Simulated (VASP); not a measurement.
Set up this calculation in VASP 6.6.1, as the native input.

| Property | Result |
| --- | --- |
| Task | band structure |
| Functional | LDA |
| Potentials or basis | VASP PAW LDA potentials, release 64 (Pb_d, Ti_sv, O) |
| Cutoff | 520 eV |
| k mesh | 5 × 5 × 5 |
| Occupations | fermi-dirac, width 0.05 eV |
| Spin | spin-orbit coupling, no magnetisation |
| Further INCAR settings | ALGO = Normal; EDIFF = 1e-07 |

The structure of TiPbO3 lies in POSCAR:

```
TiPbO3
1.0
    3.9690490000      0.0000000000      0.0000000000
    0.0000000000      3.9690490000      0.0000000000
    0.0000000000      0.0000000000      3.9690490000
Pb Ti O
1 1 3
Direct
    0.0000000000      0.0000000000      0.0000000000
    0.5000000000      0.5000000000      0.5000000000
    0.0000000000      0.5000000000      0.5000000000
    0.5000000000      0.5000000000      0.0000000000
    0.5000000000      0.0000000000      0.5000000000
```

Measurements of this composition are mostly on another form, of space group No. 99.

These files were run (other wordings do the same):

INCAR

```
PREC     = Accurate       # precision mode
ENCUT    = 520            # plane-wave cutoff, eV
EDIFF    = 1E-7           # SCF threshold, eV
ISMEAR   = -1             # smearing method
SIGMA    = 0.05           # smearing width, eV
LREAL    = F              # projectors in reciprocal space
LASPH    = T              # aspherical terms in the spheres
NELM     = 60             # most SCF steps
ALGO     = Normal         # electronic algorithm
ISIF     = 2              # what is computed and relaxed
LWAVE    = F              # write WAVECAR
LCHARG   = F              # write CHGCAR
LNONCOLLINEAR= T              # non-collinear magnetism
MAGMOM   = 0 0 0 0 0 0 0 0 0 0 0 0 0 0 0 # initial moments
LORBIT   = 11             # projections on sites
LSORBIT  = T              # spin-orbit coupling
GGA_COMPAT= F            
LMAXMIX  = 4              # l up to which the mixer works
GGA      = CA             # functional
```

KPOINTS

```
Automatic mesh
0
Gamma
  5 5 5
```

KPOINTS_OPT

```
path GXMGRX,MR
15
line-mode
reciprocal
 0.0000000000  0.0000000000  0.0000000000  G
 0.0000000000  0.5000000000  0.0000000000  X

 0.0000000000  0.5000000000  0.0000000000  X
 0.5000000000  0.5000000000  0.0000000000  M

 0.5000000000  0.5000000000  0.0000000000  M
 0.0000000000  0.0000000000  0.0000000000  G

 0.0000000000  0.0000000000  0.0000000000  G
 0.5000000000  0.5000000000  0.5000000000  R

 0.5000000000  0.5000000000  0.5000000000  R
 0.0000000000  0.5000000000  0.0000000000  X

 0.5000000000  0.5000000000  0.0000000000  M
 0.5000000000  0.5000000000  0.5000000000  R
```

Potentials or basis: VASP PAW LDA potentials, release 64 (Pb_d, Ti_sv, O).

Run with:

```sh
$ cat potpaw_LDA.64/Pb_d/POTCAR potpaw_LDA.64/Ti_sv/POTCAR potpaw_LDA.64/O/POTCAR > POTCAR
$ mpirun -np 1 vasp_ncl > vasp.out
```

It gave:

* Pressure: -11.0 GPa
* Valence electrons inside the program's atomic spheres: Pb 11.74; Ti 10.22; O 4.97

It took 8.9 min on 1 thread of Intel(R) Xeon(R) Platinum 8488C (Sapphire Rapids), on a shared host, peak memory 0.3 GiB.
